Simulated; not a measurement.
Ga2AsP:

```
As Ga P
1.0
     1.96511    1.13456    6.41726
    -1.96511    1.13456    6.41726
     0.00000   -2.26911    6.41726
As Ga P
1 2 1
Cartesian
  0.0000 0.0000 16.8466
  0.0000 0.0000 9.5779
  0.0000 0.0000 0.0471
  0.0000 0.0000 7.2190
```

The cell comes from a database or a generator and needn't be the stable form of this composition.

- Program: an electronic-structure code
- Task: single point
- Functional: PBE
- Potentials or basis: all-electron LAPW, scalar-relativistic
- Cutoff: 324 eV (chosen from the basis error)
- Basis error allowed: 0.001 eV/atom
- k mesh: 8 × 8 × 8
- Occupations: fermi-dirac, width 0.05 eV
- Spin: no spin polarisation

On this cell: pressure 2.6 GPa; largest force 0.037 eV/Å; band gap on the k mesh 1.00 eV, direct.

The same run follows on a disturbed copy (atoms moved at random, drawn with an rms of 0.05 Å):

```
As Ga P
1.0
     1.96511    1.13456    6.41726
    -1.96511    1.13456    6.41726
     0.00000   -2.26911    6.41726
As Ga P
1 2 1
Direct
  0.87177 0.88306 0.86988
  0.50048 0.48810 0.50169
  0.99157 0.01256 0.00958
  0.36914 0.37405 0.38261
```

What changes?

The energy moves by +7.9 meV/atom; pressure 2.8 GPa; largest force 0.649 eV/Å; band gap on the k mesh 0.78 eV, direct.

Forces on the atoms (eV/Å):
```
As   0.472 -0.363  0.259
Ga  -0.478  0.330  0.206
Ga   0.278 -0.046 -0.419
P   -0.272  0.079 -0.046
```

Stress tensor (GPa, compression positive):
```
 3.26 -0.30  0.30
-0.30  2.49 -0.30
 0.30 -0.30  2.51
```

A k mesh can miss the band edges.

Time and hardware: of two timed runs behind this (PBE single point; inputs of 4 atoms), the shorter needed 2.8 min of wall time and the longer 13 min, on 2 threads of Arm Neoverse N1. Launch command: `dft run input.yaml --threads 2 --pin off --max-ram 6144MiB --backend cpu --events-out ev --progress --plain --runs-dir out`. The hosts were shared, and the program was a development build.
